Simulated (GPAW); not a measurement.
# InCo3N (Pm-3m) in GPAW: settings compared

One crystal, InCo3N, is run at these levels: revPBE, BLYP, r2SCAN; tasks: band structure.

All numbers are computed with GPAW 26.7.0; they aren't measurements. Logs are shortened: lines on timing, memory, paths and dates and some standing lists are left out, and cuts for length are marked. The log counts tension as positive stress, the text compression.

## 1. Starting point

Symmetry: Pm-3m, No. 221, cubic system. The conventional cell has a = 3.827 Å, b = 3.827 Å, c = 3.827 Å, α = 90.00°, β = 90.00°, γ = 90.00°. In (site symmetry m-3m) is surrounded by 12 Co at 2.71 Å. Co (site symmetry 4/mmm) is surrounded by 2 N at 1.91 Å. N (site symmetry m-3m) has 6 Co at 1.91 Å as nearest neighbours.

The cell comes from a database or a generator and needn't be the stable form of this composition.

## 2. Band structure, revPBE, collinear spin, ferromagnetic start

The input, run.py:

```python
from ase.dft.bandgap import bandgap
from ase.io import read, write
from ase.units import GPa
from gpaw import GPAW, PW

atoms = read('POSCAR')
atoms.set_initial_magnetic_moments([0.0, 2.0, 2.0, 2.0, 0.0])

calc = GPAW(mode=PW(800),
            xc='revPBE',
            kpts={'size': (5, 5, 5), 'gamma': True},
            occupations={'name': 'fermi-dirac', 'width': 0.05},
            nbands=42,
            convergence={'density': 1e-05, 'energy': 1e-05},
            maxiter=150,
            txt='gpaw.txt')
atoms.calc = calc
energy = atoms.get_potential_energy()
forces = atoms.get_forces()
stress = atoms.get_stress()
calc.write('gs.gpw')
write('result.traj', atoms)
print(f'Energy: {energy:.6f} eV')
print('Forces (eV/A):')
print(forces.round(4))
print('Stress (GPa):', (stress / GPa).round(3))
print('Moments:', calc.get_magnetic_moments().round(3))
print('Fermi level:', round(calc.get_fermi_level(), 4), 'eV')
print(f'Gap: {bandgap(calc)[0]:.4f} eV, direct: {bandgap(calc, direct=True)[0]:.4f} eV')

path = atoms.cell.bandpath('GXMGRX,MR', npoints=60, eps=1e-4)
bs_calc = calc.fixed_density(kpts=path, symmetry='off', nbands=59,
                             convergence={'bands': 'CBM+6.0', 'eigenstates': 1e-6}, txt='bands.txt')
bs = bs_calc.band_structure()
bs.write('bs.json')
print(f'Gap on the path: {bandgap(bs_calc)[0]:.4f} eV')
```

The input, POSCAR:

```
InCo3N
1.0
    3.8271013967      0.0000000000      0.0000000000
    0.0000000000      3.8271013967      0.0000000000
    0.0000000000      0.0000000000      3.8271013967
In Co N
1 3 1
Direct
    0.0000000000      0.0000000000      0.0000000000
    0.0000000000      0.5000000000      0.5000000000
    0.5000000000      0.0000000000      0.5000000000
    0.5000000000      0.5000000000      0.0000000000
    0.5000000000      0.5000000000      0.5000000000
```

Potentials or basis: the program's PAW data sets (release 1.2.1) made for this functional, pw.

Started as:

```sh
OMP_NUM_THREADS=1 python run.py
```

gpaw.txt:

```text
__  _  _
 | _ |_)|_||  |
 |__||  | ||/\| - 26.7.0

Input parameters:
  mode=PW(ecut=800.0),
  convergence={'density': 1e-05, 'energy': 1e-05},
  kpts=MonkhorstPack(size=(5, 5, 5), gamma=True),
  maxiter=150,
  nbands=42,
  occupations=Occupations(name='fermi-dirac', width=0.05),
  xc=XC(name='revPBE')

Diagonalizing LCAO Hamiltonian
Converting LCAO to pw mode
   .--------.
  /|        |
 * |        |
 | |        |
 |Co  N     |
 | .-Co-----.
 |/   Co   /
 In-------*

Atoms  # Å, Bohr magnetons
|   | symbol |        x |        y |        z |    initial magnetic moments |
|---|--------|----------|----------|----------|-----------------------------|
| 0 |     In | 0.000000 | 0.000000 | 0.000000 | ( 0.0000,  0.0000,  0.0000) |
| 1 |     Co | 0.000000 | 1.913551 | 1.913551 | ( 0.0000,  0.0000,  2.0000) |
| 2 |     Co | 1.913551 | 0.000000 | 1.913551 | ( 0.0000,  0.0000,  2.0000) |
| 3 |     Co | 1.913551 | 1.913551 | 0.000000 | ( 0.0000,  0.0000,  2.0000) |
| 4 |      N | 1.913551 | 1.913551 | 1.913551 | ( 0.0000,  0.0000,  0.0000) |

Unit cell  # Å
| periodic |        x |        y |        z |  lengths |    angles |
|----------|----------|----------|----------|----------|-----------|
|      yes | 3.827101 | 0.000000 | 0.000000 | 3.827101 | 90.000000 |
|      yes | 0.000000 | 3.827101 | 0.000000 | 3.827101 | 90.000000 |
|      yes | 0.000000 | 0.000000 | 3.827101 | 3.827101 | 90.000000 |

Number of symmetries: 48
Symmetry operations  # r_c * U_cc + t_c -> r_c
|    | kind |            matrix            |
|----|------|------------------------------|
|  0 |  E   |  1, 0, 0,  0, 1, 0,  0, 0, 1 |
|  1 |  σ   |  1, 0, 0,  0, 1, 0,  0, 0,-1 |
|  2 |  σ   |  1, 0, 0,  0, 0, 1,  0, 1, 0 |
|  3 |  C4  |  1, 0, 0,  0, 0, 1,  0,-1, 0 |
|  4 |  C4  |  1, 0, 0,  0, 0,-1,  0, 1, 0 |
|  5 |  σ   |  1, 0, 0,  0, 0,-1,  0,-1, 0 |
|  6 |  σ   |  1, 0, 0,  0,-1, 0,  0, 0, 1 |
|  7 |  C2  |  1, 0, 0,  0,-1, 0,  0, 0,-1 |
|  8 |  σ   |  0, 1, 0,  1, 0, 0,  0, 0, 1 |
|  9 |  C2  |  0, 1, 0,  1, 0, 0,  0, 0,-1 |
| 10 |  C3  |  0, 1, 0,  0, 0, 1,  1, 0, 0 |
| 11 |  S6  |  0, 1, 0,  0, 0, 1, -1, 0, 0 |
| 12 |  S6  |  0, 1, 0,  0, 0,-1,  1, 0, 0 |
| 13 |  C3  |  0, 1, 0,  0, 0,-1, -1, 0, 0 |
| 14 |  C4  |  0, 1, 0, -1, 0, 0,  0, 0, 1 |
| 15 |  S4  |  0, 1, 0, -1, 0, 0,  0, 0,-1 |
| 16 |  C3  |  0, 0, 1,  1, 0, 0,  0, 1, 0 |
| 17 |  S6  |  0, 0, 1,  1, 0, 0,  0,-1, 0 |
| 18 |  σ   |  0, 0, 1,  0, 1, 0,  1, 0, 0 |
| 19 |  C4  |  0, 0, 1,  0, 1, 0, -1, 0, 0 |
| 20 |  C2  |  0, 0, 1,  0,-1, 0,  1, 0, 0 |
| 21 |  S4  |  0, 0, 1,  0,-1, 0, -1, 0, 0 |
| 22 |  S6  |  0, 0, 1, -1, 0, 0,  0, 1, 0 |
| 23 |  C3  |  0, 0, 1, -1, 0, 0,  0,-1, 0 |
| 24 |  S6  |  0, 0,-1,  1, 0, 0,  0, 1, 0 |
| 25 |  C3  |  0, 0,-1,  1, 0, 0,  0,-1, 0 |
| 26 |  C4  |  0, 0,-1,  0, 1, 0,  1, 0, 0 |
| 27 |  σ   |  0, 0,-1,  0, 1, 0, -1, 0, 0 |
| 28 |  S4  |  0, 0,-1,  0,-1, 0,  1, 0, 0 |
| 29 |  C2  |  0, 0,-1,  0,-1, 0, -1, 0, 0 |
| 30 |  C3  |  0, 0,-1, -1, 0, 0,  0, 1, 0 |
| 31 |  S6  |  0, 0,-1, -1, 0, 0,  0,-1, 0 |
| 32 |  C4  |  0,-1, 0,  1, 0, 0,  0, 0, 1 |
| 33 |  S4  |  0,-1, 0,  1, 0, 0,  0, 0,-1 |
| 34 |  S6  |  0,-1, 0,  0, 0, 1,  1, 0, 0 |
| 35 |  C3  |  0,-1, 0,  0, 0, 1, -1, 0, 0 |
| 36 |  C3  |  0,-1, 0,  0, 0,-1,  1, 0, 0 |
| 37 |  S6  |  0,-1, 0,  0, 0,-1, -1, 0, 0 |
| 38 |  σ   |  0,-1, 0, -1, 0, 0,  0, 0, 1 |
| 39 |  C2  |  0,-1, 0, -1, 0, 0,  0, 0,-1 |
| 40 |  σ   | -1, 0, 0,  0, 1, 0,  0, 0, 1 |
| 41 |  C2  | -1, 0, 0,  0, 1, 0,  0, 0,-1 |
| 42 |  C2  | -1, 0, 0,  0, 0, 1,  0, 1, 0 |
| 43 |  S4  | -1, 0, 0,  0, 0, 1,  0,-1, 0 |
| 44 |  S4  | -1, 0, 0,  0, 0,-1,  0, 1, 0 |
| 45 |  C2  | -1, 0, 0,  0, 0,-1,  0,-1, 0 |
| 46 |  C2  | -1, 0, 0,  0,-1, 0,  0, 0, 1 |
| 47 |  i   | -1, 0, 0,  0,-1, 0,  0, 0,-1 |

BZ-sampling:
  Number of BZ points: 125
  Number of IBZ points: 10

  Monkhorst-Pack size: [5, 5, 5]
  Monkhorst-Pack shift: [0, 0, 0]

K-points  # in reciprocal-cell coordinates
|   |                                coordinates |     weight |
|---|--------------------------------------------|------------|
[... 63 lines left out ...]

  N:
    name:    Nitrogen
    Z:       7.0
    valence: 5
    core:    2
    charge:  0.0  # [|e|]
    compensation charges:
      type: gauss
      rc: 0.18  # [Å]
      lmax: 2
    cutoffs:
      filter: 1.11  # [Å]
      core: 0.96  # [Å]
    projectors
    | kind |    occ | energy [eV] | rcut [Å] |
    |------|--------|-------------|----------|
    |   2s |  2.000 |     -18.619 |    0.603 |
    |   2p |  3.000 |      -7.035 |    0.529 |
    |    s |        |       8.592 |    0.603 |
    |    p |        |      20.177 |    0.529 |
    |    d |        |       0.000 |    0.577 |

    Using partial waves for N as LCAO basis

Reference energy: -275184.677649  # eV

eigensolver:
  PPCG
  Converge bands: occupied
  niter=2

density mixing:
  MSR1-Mixer
  Pratt-step length: 0.05
  Maximum mixing coefficient: 0.75
  Old densities: 10
  SVD Regularization: 0.005
  Good broyden scale: 1.0
  Trust region scale: 1.0
  Backstep threshold: 4.0
  History deletion threshold: 6.0
  Fourier metric: weight=20.0, sigma=0.015

occupation numbers:
  Fermi-Dirac:
    width: 0.0500  # eV

poisson solver:
  ecut: 6400.0  # eV

xc functional:
  name: revPBE with 2 nearest neighbor stencil

convergence criteria:
- Maximum integral of absolute [dens]ity change: 1e-05 electrons / valence electron
- Maximum [total energy] change in last 3 cyles: 1e-05 eV / valence electron
- Maximum integral of absolute [eigenst]ate change: 4e-08 eV^2 / valence electron
maximum number of iterations: 150

SCF iterations
|iter     | |      energy | eigst |  dens |  magmom |
|---------|-|-------------|-------|-------|---------|
|iter:   1| |  -34.767180 | +0.49 |       |  +6.0111|
|iter:   2| |  -34.514512 | -1.56 | -0.90 |  +5.8818|
|iter:   3| |  -34.101434 | -1.69 | -0.96 |  +4.8427|
|iter:   4| |  -34.010737 | -2.24 | -1.16 |  +4.2047|
|iter:   5| |  -34.097068 | -2.66 | -1.42 |  +3.3085|
|iter:   6| |  -34.109106 | -3.66 | -1.97 |  +3.0416|
|iter:   7| |  -34.111273 | -4.10 | -2.30 |  +2.9065|
|iter:   8| |  -34.111465 | -4.87 | -2.68 |  +2.8937|
|iter:   9| |  -34.111373c| -5.48 | -3.15 |  +2.8851|
|iter:  10| |  -34.111350c| -6.34 | -3.52 |  +2.8762|
|iter:  11| |  -34.111279c| -6.29 | -3.80 |  +2.8676|
|iter:  12| |  -34.111275c| -7.54c| -4.48 |  +2.8671|
|iter:  13| |  -34.111279c| -7.67c| -4.80 |  +2.8675|
|iter:  14| |  -34.111279c| -8.38c| -5.51c|  +2.8676|

Converged in 14 steps
Energy contributions relative to reference atoms: (reference = -275184.677649)

Energy contributions:
  Kinetic:          71.369420
  Coulomb:         -59.811599
  Zero:             -0.006377
  External:          0.000000
  Xc:              -45.649191
  Entropy:          -0.027063
  Spinorbit:         0.000000
  ----------------------------
  Free energy:     -34.124811
  Extrapolated:    -34.111279

dipole moment: (-23.060223, -23.060223, -23.060223)  # |e|*Ang

Total magnetic moment: (0.000000, 0.000000, 2.867570)

Local magnetic moments
|        x |        y |         z |
|----------|----------|-----------|
| 0.000000 | 0.000000 | -0.027523 |  # In   0
| 0.000000 | 0.000000 |  0.959717 |  # Co   1
| 0.000000 | 0.000000 |  0.959717 |  # Co   2
| 0.000000 | 0.000000 |  0.959717 |  # Co   3
| 0.000000 | 0.000000 |  0.061169 |  # N    4

Fermi level: 11.424
Eigenvalues  # (at kpt = [0.000, 0.000, 0.000])
| band index |      eig [eV] | occ [0-1] |      eig [eV] | occ [0-1] |
|------------|---------------|-----------|---------------|-----------|
|          0 |        -6.236 |     1.000 |        -6.054 |     1.000 |
|        ... |               |           |               |           |
|         14 |         8.236 |     1.000 |         8.965 |     1.000 |
|         15 |         9.804 |     1.000 |        10.436 |     1.000 |
|         16 |         9.804 |     1.000 |        10.436 |     1.000 |
|         17 |        10.108 |     1.000 |        10.735 |     1.000 |
|         18 |        10.108 |     1.000 |        10.735 |     1.000 |
|         19 |        10.108 |     1.000 |        10.735 |     1.000 |
[... 8 lines left out ...]
|         28 |        17.037 |     0.000 |        17.485 |     0.000 |
|         29 |        17.037 |     0.000 |        17.485 |     0.000 |
|        ... |               |           |               |           |
|         41 |        28.301 |     0.000 |        28.500 |     0.000 |

No gap
No difference between direct/indirect transitions

Forces  # eV/Ang
|        x |        y |        z |
|----------|----------|----------|
| -0.00000 | -0.00000 | -0.00000 |  # In   0
|  0.00000 |  0.00000 |  0.00000 |  # Co   1
|  0.00000 | -0.00000 |  0.00000 |  # Co   2
|  0.00000 |  0.00000 |  0.00000 |  # Co   3
|  0.00000 |  0.00000 |  0.00000 |  # N    4

Stress tensor  # eV/Ang^3
|         x |         y |         z |
|-----------|-----------|-----------|
| -0.050495 |  0.000000 |  0.000000 |
|  0.000000 | -0.050495 |  0.000000 |
|  0.000000 |  0.000000 | -0.050495 |

# Writing to gs.gpw (mode='')
```

It took 3.7 min on 1 thread of Arm Neoverse V2, shared host; peak memory 0.65 GiB.

What came out:

* Free energy: -34.1248 eV
* Pressure: 8.1 GPa
* Band gap along the path: none (metal or under the smearing width)
* Net moment: 2.87 μB per cell
* Site moments: In -0.03; Co +0.96; N +0.06 μB

Levels at the corners of the path, in eV from the Fermi level:
Spin up:
```
point  band 22  band 23  band 24  band 25  band 26  band 27
    Γ    -1.03    -1.03    -0.67     1.27     2.43     2.43
    X    -1.03    -0.94    -0.94     1.44     1.80     4.24
    M    -0.60    -0.49    -0.49    -0.26     3.45     3.54
    Γ    -1.03    -1.03    -0.67     1.27     2.43     2.43
    R    -0.93    -0.93    -0.93     0.81     0.81     0.81
    X    -1.03    -0.94    -0.94     1.44     1.80     4.24
    M    -0.60    -0.49    -0.49    -0.26     3.45     3.54
    R    -0.93    -0.93    -0.93     0.81     0.81     0.81
```
Spin down:
| point | band 18 | band 19 | band 20 | band 21 | band 22 | band 23 | band 24 | band 25 |
| --- | --- | --- | --- | --- | --- | --- | --- | --- |
| Γ | -0.69 | -0.69 | -0.69 | 0.40 | 0.40 | 0.40 | 0.54 | 1.84 |
| X | -0.93 | -0.78 | -0.78 | -0.18 | 0.24 | 0.24 | 0.40 | 1.97 |
| M | -1.14 | -0.59 | -0.49 | -0.49 | -0.10 | 0.74 | 0.74 | 0.82 |
| Γ | -0.69 | -0.69 | -0.69 | 0.40 | 0.40 | 0.40 | 0.54 | 1.84 |
| R | -1.36 | -1.36 | -0.44 | -0.44 | 0.37 | 0.37 | 0.37 | 1.78 |
| X | -0.93 | -0.78 | -0.78 | -0.18 | 0.24 | 0.24 | 0.40 | 1.97 |
| M | -1.14 | -0.59 | -0.49 | -0.49 | -0.10 | 0.74 | 0.74 | 0.82 |
| R | -1.36 | -1.36 | -0.44 | -0.44 | 0.37 | 0.37 | 0.37 | 1.78 |

Caveat: spin-orbit coupling is left out, which moves the levels of the heavy elements.

## 3. Band structure, BLYP, collinear spin, ferromagnetic start

run.py, as its differences from that of step 2:

```diff
@@ -2,6 +2,9 @@
 from ase.io import read, write
-from ase.units import GPa
-from gpaw import GPAW, PW
+from ase.units import Bohr, GPa
+from gpaw import GPAW, PW, setup_paths
+from gpaw.elf import elf_from_dft_calculation
 
-atoms = read('POSCAR')
+setup_paths.insert(0, '.')
+
+atoms = read('InCo3N.xyz')
 atoms.set_initial_magnetic_moments([0.0, 2.0, 2.0, 2.0, 0.0])
@@ -9,3 +12,3 @@
 calc = GPAW(mode=PW(800),
-            xc='revPBE',
+            xc='BLYP',
             kpts={'size': (5, 5, 5), 'gamma': True},
@@ -14,2 +17,3 @@
             convergence={'density': 1e-05, 'energy': 1e-05},
+            eigensolver='davidson',
             maxiter=150,
@@ -30,2 +34,8 @@
 
+# fields on the real-space grid
+write('density.cube', atoms, data=calc.get_pseudo_density() * Bohr**3)
+write('potential.cube', atoms, data=calc.get_electrostatic_potential())
+write('spin.cube', atoms, data=(calc.get_pseudo_density(spin=0) - calc.get_pseudo_density(spin=1)) * Bohr**3)
+write('elf.cube', atoms, data=elf_from_dft_calculation(calc).data)
+
 path = atoms.cell.bandpath('GXMGRX,MR', npoints=60, eps=1e-4)
```

The input, InCo3N.xyz:

```xyz
5
Lattice="3.8271013967 0.0000000000 0.0000000000 0.0000000000 3.8271013967 0.0000000000 0.0000000000 0.0000000000 3.8271013967" Properties=species:S:1:pos:R:3 pbc="T T T"
In     0.0000000000      0.0000000000      0.0000000000
Co     0.0000000000      1.9135506984      1.9135506984
Co     1.9135506984      0.0000000000      1.9135506984
Co     1.9135506984      1.9135506984      0.0000000000
N      1.9135506984      1.9135506984      1.9135506984
```

Potentials or basis: PAW data sets generated in the run's folder for this functional, pw.

Started as:

```sh
gpaw-setup -f BLYP Co In N
OMP_NUM_THREADS=1 python run.py
```

Run time: 4.4 min. Hardware: 1 thread of Arm Neoverse V2, shared host; peak memory 0.64 GiB.

Results (log left out):

| Item | Value |
| --- | --- |
| Free energy | -31.4237 eV |
| Pressure | 12.9 GPa |
| Band gap along the path | none (metal or under the smearing width) |
| Net moment | 2.63 μB per cell |
| Site moments | In -0.02; Co +0.87; N +0.06 μB |

Levels at the corners of the path, in eV from the Fermi level:
Spin up:
| point | band 22 | band 23 | band 24 | band 25 | band 26 | band 27 |
| --- | --- | --- | --- | --- | --- | --- |
| Γ | -0.94 | -0.94 | -0.59 | 1.34 | 2.48 | 2.48 |
| X | -0.93 | -0.85 | -0.85 | 1.58 | 1.78 | 4.32 |
| M | -0.54 | -0.41 | -0.41 | -0.20 | 3.60 | 3.62 |
| Γ | -0.94 | -0.94 | -0.59 | 1.34 | 2.48 | 2.48 |
| R | -0.85 | -0.85 | -0.85 | 0.87 | 0.87 | 0.87 |
| X | -0.93 | -0.85 | -0.85 | 1.58 | 1.78 | 4.32 |
| M | -0.54 | -0.41 | -0.41 | -0.20 | 3.60 | 3.62 |
| R | -0.85 | -0.85 | -0.85 | 0.87 | 0.87 | 0.87 |
Spin down:
```csv
point,band 19,band 20,band 21,band 22,band 23,band 24
Γ,-0.73,-0.73,0.33,0.33,0.33,0.47
X,-0.82,-0.82,-0.23,0.19,0.19,0.33
M,-0.64,-0.55,-0.54,-0.11,0.68,0.68
Γ,-0.73,-0.73,0.33,0.33,0.33,0.47
R,-1.41,-0.48,-0.48,0.30,0.30,0.30
X,-0.82,-0.82,-0.23,0.19,0.19,0.33
M,-0.64,-0.55,-0.54,-0.11,0.68,0.68
R,-1.41,-0.48,-0.48,0.30,0.30,0.30
```

Caveat: spin-orbit coupling is left out, which moves the levels of the heavy elements.

## 4. Band structure, r2SCAN, collinear spin, ferromagnetic start

run.py, as its differences from that of step 3:

```diff
@@ -2,7 +2,4 @@
 from ase.io import read, write
-from ase.units import Bohr, GPa
-from gpaw import GPAW, PW, setup_paths
-from gpaw.elf import elf_from_dft_calculation
-
-setup_paths.insert(0, '.')
+from ase.units import GPa
+from gpaw import GPAW, PW
 
@@ -12,3 +9,3 @@
 calc = GPAW(mode=PW(800),
-            xc='BLYP',
+            xc='MGGA_X_R2SCAN+MGGA_C_R2SCAN',
             kpts={'size': (5, 5, 5), 'gamma': True},
@@ -17,3 +14,2 @@
             convergence={'density': 1e-05, 'energy': 1e-05},
-            eigensolver='davidson',
             maxiter=150,
@@ -34,8 +30,2 @@
 
-# fields on the real-space grid
-write('density.cube', atoms, data=calc.get_pseudo_density() * Bohr**3)
-write('potential.cube', atoms, data=calc.get_electrostatic_potential())
-write('spin.cube', atoms, data=(calc.get_pseudo_density(spin=0) - calc.get_pseudo_density(spin=1)) * Bohr**3)
-write('elf.cube', atoms, data=elf_from_dft_calculation(calc).data)
-
 path = atoms.cell.bandpath('GXMGRX,MR', npoints=60, eps=1e-4)
```

InCo3N.xyz is that of step 3.

Potentials or basis: GPAW PAW data sets (gpaw-data 1.2.1), pw.

Started as:

```sh
OMP_NUM_THREADS=1 python run.py
```

Run time: 8.6 min. Hardware: 1 thread of Arm Neoverse V2, shared host; peak memory 0.83 GiB.

It converged, with:

```yaml
Free_energy: -67.2762 eV
Pressure: 0.2 GPa
Band_gap_along_the_path: none (metal or under the smearing width)
Net_moment: 3.34 μB per cell
Site_moments: In -0.04; Co +1.15; N +0.08 μB
```

Levels at the corners of the path, in eV from the Fermi level:
Spin up:
| point | band 21 | band 22 | band 23 | band 24 | band 25 | band 26 | band 27 | band 28 |
| --- | --- | --- | --- | --- | --- | --- | --- | --- |
| Γ | -1.74 | -1.74 | -1.74 | -1.26 | 1.13 | 2.43 | 2.43 | 2.43 |
| X | -1.76 | -1.75 | -1.53 | -1.53 | 1.31 | 1.73 | 4.19 | 4.19 |
| M | -1.48 | -1.09 | -1.09 | -0.95 | -0.80 | 3.49 | 3.49 | 3.53 |
| Γ | -1.74 | -1.74 | -1.74 | -1.26 | 1.13 | 2.43 | 2.43 | 2.43 |
| R | -1.58 | -1.58 | -1.42 | -1.42 | 0.42 | 0.42 | 0.42 | 1.81 |
| X | -1.76 | -1.75 | -1.53 | -1.53 | 1.31 | 1.73 | 4.19 | 4.19 |
| M | -1.48 | -1.09 | -1.09 | -0.95 | -0.80 | 3.49 | 3.49 | 3.53 |
| R | -1.58 | -1.58 | -1.42 | -1.42 | 0.42 | 0.42 | 0.42 | 1.81 |
Spin down:
| point | band 19 | band 20 | band 21 | band 22 | band 23 | band 24 |
| --- | --- | --- | --- | --- | --- | --- |
| Γ | -0.87 | -0.87 | 0.68 | 0.68 | 0.68 | 0.74 |
| X | -0.77 | -0.77 | -0.03 | 0.47 | 0.47 | 0.68 |
| M | -0.72 | -0.47 | -0.32 | -0.25 | 0.98 | 0.98 |
| Γ | -0.87 | -0.87 | 0.68 | 0.68 | 0.68 | 0.74 |
| R | -1.23 | -0.67 | -0.67 | 0.61 | 0.61 | 0.61 |
| X | -0.77 | -0.77 | -0.03 | 0.47 | 0.47 | 0.68 |
| M | -0.72 | -0.47 | -0.32 | -0.25 | 0.98 | 0.98 |
| R | -1.23 | -0.67 | -0.67 | 0.61 | 0.61 | 0.61 |

Caveat: the PAW data sets were made with another functional, which shifts forces and pressure a little; spin-orbit coupling is left out, which moves the levels of the heavy elements.

## 5. Summary

```tsv
level	potentials or basis	eigensolver	pressure (GPa)	moment (μB)
revPBE	the program's PAW data sets (release 1.2.1) made for this functional, pw	-	8.1	2.87
BLYP	PAW data sets generated in the run's folder for this functional, pw	davidson	12.9	2.63
r2SCAN	GPAW PAW data sets (gpaw-data 1.2.1), pw	-	0.2	3.34
```

Alike in all rows: task band structure; spin collinear, ferromagnetic start; cell as given; k mesh 5 × 5 × 5; cutoff (eV) 800; smearing fermi-dirac 0.05 eV.

Caveats: spin-orbit coupling is left out, which moves the levels of the heavy elements; the PAW data sets were made with another functional, which shifts forces and pressure a little (some runs).

Total energies depend on the potentials used, so only differences within one code and one set of settings carry meaning.
